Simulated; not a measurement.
LuTe, DFT, r2SCAN, all-electron LAPW, scalar-relativistic, run on 1 thread of Arm Neoverse V2 on a shared host.

Structure from Materials Project entry mp-1254 (possibly hypothetical), not relaxed further.

Command: `dft run input.yaml --threads 1 --pin off --max-ram 2048MiB --backend cpu --events-out ev --progress --plain --runs-dir out`

```yaml
crystal:
  lattice:
    - [0.0, 3.0069086034, 3.0069086034]
    - [3.0069086034, 0.0, 3.0069086034]
    - [3.0069086034, 3.0069086034, 0.0]
  atoms:
    - { symbol: Lu, position: [0.0, 0.0, 0.0] }
    - { symbol: Te, position: [0.5, 0.5, 0.5] }
kpoints:
  mp_grid: { grid: [12, 12, 12] }
scf:
  occupations: { method: fermi_dirac, width: 0.08 }
hamiltonian:
  xc: r2scan
  pseudopotentials:
    kind: all_electron
    lapw: { basis_error: 0.001 }
    nuclear_model: point
output:
  forces: true
  stress: true
  eigenvalues: true
```

Problem. How large is the problem that the program sets up?

Solution. 72 irreducible k-points, 411 plane waves at Γ, 36 bands.

Problem. About how long does it take, and how much memory does it use?

Solution. 30 s of wall time for 11 SCF iterations, with a peak of 0.55 GiB. Times on shared machines scatter by tens of per cent.

Problem. And the same cell and mesh by crystal-made all-electron datasets, asked for forces, stress, eigenvalues, efg, on the same hardware?

Solution. 38 s, peak memory 0.92 GiB.
